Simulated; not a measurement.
A plane-wave DFT run (scalar-relativistic PAW potentials unless the input names others): input and command.

```yaml
crystal:
  lattice:
    - [3.5983003419, 0.0, 0.0]
    - [-1.7991501709, 3.1162195065, 0.0]
    - [0.0, 0.0, 5.05448]
  atoms:
    - { symbol: Sn, position: [0.0, 0.0, 0.0] }
    - { symbol: S, position: [0.6666666667, 0.3333333333, 0.2639] }
    - { symbol: S, position: [0.3333333333, 0.6666666667, 0.7361] }
basis:
  ecutwfc: 500
kpoints:
  mp_grid: { grid: [12, 12, 6] }
hamiltonian:
  xc: r2scan
  hubbard: { sites: [{ species: Sn, l: f, u_eff: 4.0 }] }
scf:
  occupations: { method: gaussian, width: 0.05 }
  max_iter: 100
output:
  forces: true
  eigenvalues: true
  stress: true
```

```bash
dft run input.yaml --threads 1 --pin off --max-ram 2560MiB --backend cpu --events-out ev --progress --plain --runs-dir out
```

Problem. What is wrong with this input?

Solution. The program refuses it, because of a U on a shell that isn't there (hamiltonian.hubbard: not typed → {"sites": [{"species": "Sn", "l": "f", "u_eff": 4.0}]}). Without that key it is accepted.

Abridged log:
```
Error: inconsistent input (hamiltonian.hubbard.sites[].l, hamiltonian.hubbard.sites[].shell): the file of Sn doesn't list 4f, and it can't be added: PBE doesn't bind the shell 4f of the free atom, whose level lies at +1.05 eV. Type an atom or ion with it (hamiltonian.pseudopotentials.projection_atoms), take another file or name another shell
```

Cost: 1 run of about 0.008 core-minutes, on AMD EPYC 7R43 (Zen 3) (shared hosts).